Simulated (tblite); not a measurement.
# GFN2-xTB (tblite) on LuN: a test of settings

Aim: start from a run with usual settings and see what each changed setting does to the results.

Computed with tblite 0.8.0 (GFN2-xTB (tblite), atoms fixed, no spin polarisation, unless a step's input says otherwise).

### Step 1. Starting point

It takes space group Fm-3m (No. 225, cubic). The conventional cell has a = 4.738 Å, b = 4.738 Å, c = 4.738 Å, α = 90.00°, β = 90.00°, γ = 90.00°. Lu (site symmetry m-3m) has 6 N at 2.37 Å as nearest neighbours. Around N (site symmetry m-3m) lie 6 Lu at 2.37 Å.

As a file:

```cif
data_structure
_symmetry_space_group_name_H-M 'Fm-3m'
_symmetry_Int_Tables_number 225
_cell_length_a 4.7378
_cell_length_b 4.7378
_cell_length_c 4.7378
_cell_angle_alpha 90.000
_cell_angle_beta 90.000
_cell_angle_gamma 90.000
_cell_volume 106.35
loop_
_atom_site_label
_atom_site_type_symbol
_atom_site_symmetry_multiplicity
_atom_site_Wyckoff_symbol
_atom_site_fract_x
_atom_site_fract_y
_atom_site_fract_z
_atom_site_occupancy
Lu1 Lu 4 a 0.00000 0.00000 0.00000 1
N1 N 4 b 0.50000 0.00000 0.00000 1
```

### Step 2. The reference run

run.py reads:

```python
import json
from ase import Atoms
from ase.build import make_supercell
from ase.units import Bohr, GPa, Hartree
from tblite.interface import Calculator

atoms = Atoms(['Lu', 'N'],
              cell=[[0.0, 2.36890749, 2.36890749], [2.36890749, 0.0, 2.36890749], [2.36890749, 2.36890749, 0.0]],
              scaled_positions=[[0.0, 0.0, 0.0], [0.5, 0.5, 0.5]],
              pbc=True)
cluster = make_supercell(atoms, [[-2, 2, 2], [2, -2, 2], [2, 2, -2]])
calc = Calculator('GFN2-xTB', cluster.numbers, cluster.positions / Bohr, lattice=cluster.cell[:] / Bohr, periodic=cluster.pbc)
calc.set('temperature', 0.02 / Hartree)
calc.set('max-iter', 150)
res = calc.singlepoint()
levels = res.get('orbital-energies') * Hartree
nv = round(res.get('orbital-occupations').sum() / 2)
cells = len(cluster) // len(atoms)
out = {'energy_per_cell': res.get('energy') * Hartree / cells, 'homo': levels[nv - 1], 'lumo': levels[nv],
       'stress': (-res.get('virial') * Hartree / cluster.get_volume() / GPa).tolist(), 'charges': res.get('charges')[:len(atoms)].tolist(), 'electrons': 2 * nv / cells}
json.dump(out, open('results.json', 'w'))
for key, value in out.items():
    print(key, value)
```

On the command line:

```
$ python run.py
```

Standard output:

```text
------------------------------------------------------------
  cycle        total energy    energy error   density error
------------------------------------------------------------
      1     -106.7269400599  -1.0713894E+02   4.9334539E-01
      2     -81.00935663367   2.5717583E+01   8.6907517E-01
      3     -120.6108238757  -3.9601467E+01   2.8181093E-01
      4     -124.5698625236  -3.9590386E+00   1.2527944E-01
      5     -125.3242302717  -7.5436775E-01   7.5036858E-03
      6     -125.3088282317   1.5402040E-02   1.5143791E-02
      7     -125.3239202680  -1.5092036E-02   7.5694710E-03
      8     -125.3256812598  -1.7609918E-03   5.3260995E-03
      9     -125.3269500464  -1.2687867E-03   2.5490034E-03
     10     -125.3273169387  -3.6689224E-04   5.7858440E-04
     11     -125.3273276006  -1.0661899E-05   2.9514196E-04
     12     -125.3273286013  -1.0007451E-06   2.5049996E-04
     13     -125.3273226751   5.9262641E-06   4.1966487E-04
     14     -125.3273290026  -6.3275293E-06   2.6319033E-04
     15     -125.3273324360  -3.4333920E-06   1.0557019E-04
     16     -125.3273327395  -3.0347299E-07   7.9026110E-05
     17     -125.3273329177  -1.7823740E-07   5.6198996E-05
     18     -125.3273329472  -2.9531307E-08   5.1484285E-05
     19     -125.3273329446   2.6707312E-09   5.1925940E-05
     20     -125.3273329361   8.4866372E-09   5.3250022E-05
     21     -125.3273327688   1.6730149E-07   7.5391592E-05
     22     -125.3273329565  -1.8774668E-07   4.9872672E-05
     23     -125.3273329885  -3.1979127E-08   4.4068793E-05
     24     -125.3273329627   2.5743986E-08   4.8855825E-05
     25     -125.3273330988  -1.3609178E-07   6.6480663E-06
------------------------------------------------------------

 total:                                   7.913 sec
energy_per_cell -106.57282626115395
homo -9.42087398178053
lumo -9.151395946643117
stress [[6.607176538186119, -2.668086547949087e-10, -3.1525512990090787e-10], [-2.6680864634714877e-10, 6.607176538680968, 5.6057307015343394e-11], [-3.15254751713104e-10, 5.605692961324655e-11, 6.60717653809741]]
charges [0.5641670356834523, -0.5641568455306536]
electrons 8.0
```

It took 8.6 s on 1 thread of Arm Neoverse V1, shared host; peak memory 0.13 GiB.

Gap 0.27 eV; pressure 6.6 GPa. The 64 atoms of the cluster fold only a few k-points onto the zone centre, so gap and energy may not be converged in the cluster's size.

### Step 3. Change: accuracy = 10.0

Edit run.py of step 2 so:

```diff
@@ -14,2 +14,3 @@
 calc.set('max-iter', 150)
+calc.set('accuracy', 10.0)
 res = calc.singlepoint()
```

On the command line:

```
$ python run.py
```

Standard output:

```text
------------------------------------------------------------
  cycle        total energy    energy error   density error
------------------------------------------------------------
      1     -106.7269425612  -1.0713894E+02   4.9334538E-01
      2     -81.00937050871   2.5717572E+01   8.6907508E-01
      3     -120.6108249051  -3.9601454E+01   2.8181092E-01
      4     -124.5698641198  -3.9590392E+00   1.2527938E-01
      5     -125.3242310992  -7.5436698E-01   7.5036609E-03
      6     -125.3088290298   1.5402069E-02   1.5143779E-02
      7     -125.3239210739  -1.5092044E-02   7.5694702E-03
      8     -125.3256820646  -1.7609907E-03   5.3260999E-03
      9     -125.3269508515  -1.2687869E-03   2.5490033E-03
     10     -125.3273177438  -3.6689232E-04   5.7858213E-04
     11     -125.3273284056  -1.0661795E-05   2.9514079E-04
     12     -125.3273294064  -1.0007646E-06   2.5049788E-04
     13     -125.3273234800   5.9263274E-06   4.1966496E-04
     14     -125.3273298076  -6.3275263E-06   2.6319057E-04
     15     -125.3273332409  -3.4333869E-06   1.0557118E-04
------------------------------------------------------------

 total:                                   6.403 sec
energy_per_cell -106.57282638199241
homo -9.420766852293838
lumo -9.151639415366239
stress [[6.608166428597417, 3.2920212407395905e-13, 1.1643258304102984e-13], [3.29337093291378e-13, 6.6081664285973964, -4.0549824786957456e-13], [1.163490791848219e-13, -4.0589287275687005e-13, 6.608166428598069]]
charges [0.5638947999838233, -0.5638612907174076]
electrons 8.0
```

It took 7 s on 1 thread of Arm Neoverse V1, shared host; peak memory 0.13 GiB.

Against the reference run the gap moves by 0.00 eV and the energy by 0.0 meV/atom.

### Step 4. Change: accuracy = 0.01

Edit run.py of step 3 so:

```diff
@@ -14,3 +14,3 @@
 calc.set('max-iter', 150)
-calc.set('accuracy', 10.0)
+calc.set('accuracy', 0.01)
 res = calc.singlepoint()
```

On the command line:

```
$ python run.py
```

Standard output:

```text
------------------------------------------------------------
  cycle        total energy    energy error   density error
------------------------------------------------------------
      1     -106.7269400599  -1.0713894E+02   4.9334539E-01
      2     -81.00935663367   2.5717583E+01   8.6907517E-01
      3     -120.6108238757  -3.9601467E+01   2.8181093E-01
      4     -124.5698625236  -3.9590386E+00   1.2527944E-01
      5     -125.3242302717  -7.5436775E-01   7.5036858E-03
      6     -125.3088282317   1.5402040E-02   1.5143791E-02
      7     -125.3239202680  -1.5092036E-02   7.5694710E-03
      8     -125.3256812598  -1.7609918E-03   5.3260995E-03
      9     -125.3269500464  -1.2687867E-03   2.5490034E-03
     10     -125.3273169387  -3.6689224E-04   5.7858440E-04
     11     -125.3273276006  -1.0661899E-05   2.9514196E-04
     12     -125.3273286013  -1.0007451E-06   2.5049996E-04
     13     -125.3273226751   5.9262641E-06   4.1966487E-04
     14     -125.3273290026  -6.3275293E-06   2.6319033E-04
     15     -125.3273324360  -3.4333920E-06   1.0557019E-04
     16     -125.3273327395  -3.0347299E-07   7.9026110E-05
     17     -125.3273329177  -1.7823740E-07   5.6198996E-05
     18     -125.3273329472  -2.9531307E-08   5.1484285E-05
     19     -125.3273329446   2.6707312E-09   5.1925940E-05
     20     -125.3273329361   8.4866372E-09   5.3250022E-05
     21     -125.3273327688   1.6730149E-07   7.5391592E-05
     22     -125.3273329565  -1.8774668E-07   4.9872672E-05
     23     -125.3273329885  -3.1979127E-08   4.4068793E-05
     24     -125.3273329627   2.5743986E-08   4.8855825E-05
     25     -125.3273330988  -1.3609178E-07   6.6480663E-06
     26     -125.3273331015  -2.6573730E-09   1.6883436E-06
     27     -125.3273331016  -7.0798478E-11   1.3537410E-06
[... 31 lines of this table left out ...]
     59     -125.3273331016  -4.2632564E-14   3.9366884E-07
     60     -125.3273331016   2.8421709E-14   3.9339704E-07
     61     -125.3273331016  -1.4210855E-12   3.6846056E-07
     62     -125.3273331016  -2.4158453E-13   3.6124004E-07
     63     -125.3273331016  -3.1263880E-13   3.5758301E-07
     64     -125.3273331016  -1.8900437E-12   3.1101533E-07
     65     -125.3273331016  -2.1458391E-12   2.6307511E-07
     66     -125.3273331016  -6.1106675E-13   2.4686366E-07
     67     -125.3273331016   1.5631940E-13   2.5526434E-07
     68     -125.3273331016   3.4106051E-13   2.6275575E-07
     69     -125.3273331016  -4.8316906E-13   2.4682110E-07
     70     -125.3273331016  -9.3791641E-13   2.2531364E-07
     71     -125.3273331016  -8.2422957E-13   1.9894987E-07
------------------------------------------------------------

 total:                                   9.998 sec
energy_per_cell -106.57282626354305
homo -9.420878807033313
lumo -9.151378624741238
stress [[6.607123440880505, 2.08150908153412e-10, -1.4983129763451177e-10], [2.0815109932788183e-10, 6.607123441497187, -1.0988313343323893e-10], [-1.4983144563756702e-10, -1.0988310303942864e-10, 6.607123440860592]]
charges [0.5641784174195139, -0.5641781927194096]
electrons 8.0
```

Wall time 11 s (1 thread of Arm Neoverse V1, shared host); peak memory 0.13 GiB.

Against the reference run the gap moves by 0.00 eV and the energy by 0.0 meV/atom.

### Step 5. Change: temperature = 0.001

Edit run.py of step 4 so:

```diff
@@ -12,5 +12,4 @@
 calc = Calculator('GFN2-xTB', cluster.numbers, cluster.positions / Bohr, lattice=cluster.cell[:] / Bohr, periodic=cluster.pbc)
-calc.set('temperature', 0.02 / Hartree)
+calc.set('temperature', 0.001 / Hartree)
 calc.set('max-iter', 150)
-calc.set('accuracy', 0.01)
 res = calc.singlepoint()
```

On the command line:

```
$ python run.py
```

Standard output:

```text
------------------------------------------------------------
  cycle        total energy    energy error   density error
------------------------------------------------------------
      1     -106.7269400599  -1.0713894E+02   4.9334539E-01
      2     -81.17365731775   2.5553283E+01   8.6687196E-01
      3     -120.6165185870  -3.9442861E+01   2.8159917E-01
      4     -124.5750633989  -3.9585448E+00   1.2485158E-01
      5     -125.3218139626  -7.4675056E-01   9.4069064E-03
      6     -125.3086060964   1.3207866E-02   1.5442746E-02
      7     -125.3240807364  -1.5474640E-02   7.3064160E-03
      8     -125.3255007883  -1.4200519E-03   5.5696568E-03
      9     -125.3265989927  -1.0982044E-03   3.4431879E-03
     10     -125.3272803918  -6.8139912E-04   6.3690860E-04
     11     -125.3273005008  -2.0108939E-05   9.2069438E-05
     12     -125.3272958902   4.6105142E-06   2.9397617E-04
     13     -125.3272943799   1.5103863E-06   3.3529287E-04
     14     -125.3272960610  -1.6811420E-06   2.9054164E-04
     15     -125.3272999857  -3.9246636E-06   1.3070611E-04
     16     -125.3273007751  -7.8940293E-07   6.2390158E-05
     17     -125.3273009299  -1.5480421E-07   3.4811193E-05
     18     -125.3273009911  -6.1235880E-08   1.2338494E-05
------------------------------------------------------------

 total:                                   7.594 sec
energy_per_cell -106.57279895816123
homo -9.420679043933259
lumo -9.151882883196116
stress [[6.60431770340341, 3.105552354223609e-13, 1.2820128182930013e-13], [3.1055143739445167e-13, 6.604317703382655, 1.0715822703963782e-13], [1.2807331534783308e-13, 1.073008489867539e-13, 6.60431770342106]]
charges [0.5642638953705583, -0.5642457792240625]
electrons 8.0
```

Wall time 8.2 s (1 thread of Arm Neoverse V1, shared host); peak memory 0.13 GiB.

Against the reference run the gap moves by 0.00 eV and the energy by 0.0 meV/atom.

### Step 6. Change: accuracy = 1000.0

Edit run.py of step 5 so:

```diff
@@ -12,4 +12,5 @@
 calc = Calculator('GFN2-xTB', cluster.numbers, cluster.positions / Bohr, lattice=cluster.cell[:] / Bohr, periodic=cluster.pbc)
-calc.set('temperature', 0.001 / Hartree)
+calc.set('temperature', 0.02 / Hartree)
 calc.set('max-iter', 150)
+calc.set('accuracy', 1000.0)
 res = calc.singlepoint()
```

On the command line:

```
$ python run.py
```

Standard output:

```text
[... start of the log left out ...]
------------------------------------------------------------
  cycle        total energy    energy error   density error
------------------------------------------------------------
      1     0.4120004449680   0.0000000E+00   1.9307977E-01
------------------------------------------------------------

tblite.exceptions.TBLiteRuntimeError: (sygvd) failed to solve eigenvalue problem. info=164
```

Wall time 3.6 s (1 thread of Arm Neoverse V1, shared host); peak memory 0.12 GiB.

The program failed.

### Step 7. Change: cluster = 1x1x1

Edit run.py of step 6 so:

```diff
@@ -10,3 +10,3 @@
               pbc=True)
-cluster = make_supercell(atoms, [[-2, 2, 2], [2, -2, 2], [2, 2, -2]])
+cluster = make_supercell(atoms, [[-1, 1, 1], [1, -1, 1], [1, 1, -1]])
 calc = Calculator('GFN2-xTB', cluster.numbers, cluster.positions / Bohr, lattice=cluster.cell[:] / Bohr, periodic=cluster.pbc)
@@ -14,3 +14,2 @@
 calc.set('max-iter', 150)
-calc.set('accuracy', 1000.0)
 res = calc.singlepoint()
```

On the command line:

```
$ python run.py
```

Standard output:

```text
------------------------------------------------------------
  cycle        total energy    energy error   density error
------------------------------------------------------------
      1     -12.29856524146  -1.2350065E+01   5.4025543E-01
      2     -7.181736040740   5.1168292E+00   1.1240807E+00
      3     -13.69851135173  -6.5167753E+00   3.9570463E-01
      4     -14.79501941233  -1.0965081E+00   1.3036268E-01
      5     -13.98026725836   8.1475215E-01   3.3910764E-01
      6     -14.37015112418  -3.8988387E-01   2.7183000E-01
      7     -14.90276638313  -5.3261526E-01   5.7448797E-02
      8     -14.48657156600   4.1619482E-01   2.2903167E-01
      9     -14.80305966092  -3.1648809E-01   1.2985394E-01
     10     -14.84259748020  -3.9537819E-02   1.0517390E-01
     11     -14.84913901739  -6.5415372E-03   1.0109224E-01
     12     -14.58025380953   2.6888521E-01   2.0357635E-01
     13     -14.80533018578  -2.2507638E-01   1.2765736E-01
     14     -14.72587710661   7.9453079E-02   1.6781159E-01
     15     -14.92871295188  -2.0283585E-01   1.2582401E-02
     16     -14.92028969987   8.4232520E-03   3.8309259E-02
     17     -14.90203030827   1.8259392E-02   5.8365724E-02
     18     -14.90600414446  -3.9738362E-03   5.4531363E-02
     19     -14.87305631714   3.2947827E-02   8.2873788E-02
     20     -14.85868924566   1.4367071E-02   9.4266890E-02
     21     -14.84883550314   9.8537425E-03   1.0055289E-01
     22     -14.81476173998   3.4073763E-02   1.1759228E-01
     23     -14.83629444297  -2.1532703E-02   1.0856249E-01
     24     -14.92531620619  -8.9021763E-02   2.0835629E-02
     25     -14.87042221868   5.4893988E-02   8.4745293E-02
     26     -14.87166579364  -1.2435750E-03   8.5298533E-02
     27     -14.89250868862  -2.0842895E-02   6.7335487E-02
[... 22 lines of this table left out ...]
     50     -14.92999395010  -5.8092484E-07   3.3304557E-04
     51     -14.92999321127   7.3882193E-07   4.4871922E-04
     52     -14.92999414890  -9.3762290E-07   2.9395927E-04
     53     -14.92999419298  -4.4082300E-08   2.8447808E-04
     54     -14.92999456336  -3.7038036E-07   1.8848457E-04
     55     -14.92999429207   2.7128620E-07   2.6208732E-04
     56     -14.92999403560   2.5647749E-07   3.1610214E-04
     57     -14.92999422386  -1.8825965E-07   2.7652394E-04
     58     -14.92999443766  -2.1379911E-07   2.2400473E-04
     59     -14.92999431188   1.2577431E-07   2.5607468E-04
     60     -14.92999465067  -3.3878974E-07   1.5454109E-04
     61     -14.92999482766  -1.7698905E-07   4.6484160E-05
     62     -14.92999484381  -1.6152480E-08   1.3439596E-05
------------------------------------------------------------

 total:                                   1.176 sec
energy_per_cell -101.56646325919652
homo -8.658797960755539
lumo -8.656687094231966
stress [[23.27473988421567, -4.2012011691849296e-07, 4.627561275263761e-08], [-4.2012011647407066e-07, 23.27511815686614, -4.1648663509651614e-07], [4.6275612902329533e-08, -4.164866349391805e-07, 23.275137310698536]]
charges [0.5805201319029726, -0.5804852862949819]
electrons 8.0
```

Run time: 1.8 s. Hardware: 1 thread of Arm Neoverse V1, shared host; peak memory 0.11 GiB.

Against the reference run the gap moves by -0.27 eV and the energy by +2503.2 meV/atom. One cell at the zone centre alone can't describe the crystal.

### Step 8. What moved

| change | ends | gap (eV) | energy (meV/atom) | pressure (GPa) | time |
| --- | --- | --- | --- | --- | --- |
| none | converged | 0.27 | 0 | 6.6 | 8.6 s |
| accuracy = 10.0 | converged | 0.00 | 0.0 | 0.0 | 7 s |
| accuracy = 0.01 | converged | 0.00 | 0.0 | 0.0 | 11 s |
| temperature = 0.001 | converged | 0.00 | 0.0 | 0.0 | 8.2 s |
| accuracy = 1000.0 | crashed | – | – | – | 3.6 s |
| cluster = 1x1x1 | converged | -0.27 | +2503.2 | +16.7 | 1.8 s |

The first row holds values, the others changes from it. Keys are the program's: temperature in eV (tblite) or K (CP2K), cutoffs in Ry, CUTOFP in Å. Among the numerical settings, cluster = 1x1x1 moves the energy most (+2503.2 meV/atom). 1 of the 5 changes gave no result. The changed runs test settings; they are no properties of the crystal.
